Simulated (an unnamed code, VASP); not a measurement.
Two plane-wave programs on SrTe

The input INCAR:

```
PREC = Accurate
ENCUT = 520
EDIFF = 1E-7
ISMEAR = 0
SIGMA = 0.1
LREAL = False
LASPH = True
NELM = 100
ALGO = Normal
ISIF = 2
LWAVE = False
LCHARG = False
GGA = PS
NBANDS = 15
```

KPOINTS

```
regular mesh
0
Gamma
  4 4 4
```

POSCAR

```
SrTe
1.0
    0.0000000000      3.6601029241      3.6601029241
    3.6601029241      0.0000000000      3.6601029241
    3.6601029241      3.6601029241      0.0000000000
Sr Te
1 1
Direct
    0.0000000000      0.0000000000      0.0000000000
    0.7500000000      0.7500000000      0.7500000000
```

Input for the unnamed code:

```yaml
crystal:
  lattice:
    - [0.0, 3.6601029241, 3.6601029241]
    - [3.6601029241, 0.0, 3.6601029241]
    - [3.6601029241, 3.6601029241, 0.0]
  atoms:
    - { symbol: Sr, position: [0.0, 0.0, 0.0] }
    - { symbol: Te, position: [0.75, 0.75, 0.75] }
basis:
  ecutwfc: 420
kpoints:
  mp_grid: { grid: [4, 4, 4] }
hamiltonian:
  xc: pbesol
scf:
  occupations: { method: gaussian, width: 0.1 }
output:
  forces: true
  stress: true
  eigenvalues: true
```

Alike in both runs: task single point; functional PBEsol; k mesh 4 × 4 × 4; occupations gaussian, width 0.1 eV; no spin polarisation.

|  | VASP | unnamed code |
| --- | --- | --- |
| version | VASP 6.6.1 | unnamed code |
| potentials or method | VASP PAW PBE potentials, release 64 (Sr_sv, Te) | scalar-relativistic, plane waves, PAW |
| plane-wave cutoff (eV) | 520 | 420 |
| valence electrons in the cell | 16 | 26 |

The unnamed code gave:

* gap on the k mesh at the Fermi level (eV): 2.74
* least direct gap on the mesh (eV): 2.93
* pressure (GPa): 0.4

Task: Estimate VASP's values.

Result: gap on the k mesh at the Fermi level (eV): 2.74; least direct gap on the mesh (eV): 2.93; pressure (GPa): 0.5.

The two sets of potentials don't hold the same shells in valence.

Caveats: the PAW data sets were made with another functional, which shifts forces and pressure a little (VASP); spin-orbit coupling is left out, which moves the levels of the heavy elements. A k mesh can miss the band edges.

Run times:

|  | unnamed code | VASP |
| --- | --- | --- |
| wall time | 2.9 s | not given |
| run on | 1 thread | 1 core |
| processor | not recorded | AMD EPYC 7R13 (Zen 3) |
| launch command | `dft run input.yaml --threads 1 --pin off --max-ram 1331MiB --backend cpu --events-out ev --progress --plain --runs-dir out` | `mpirun -np 1 vasp_std > vasp.out` |

Each run was timed once on a host shared with other jobs, which can slow it. A time includes anything else that the run computed. The unnamed code was a development build.
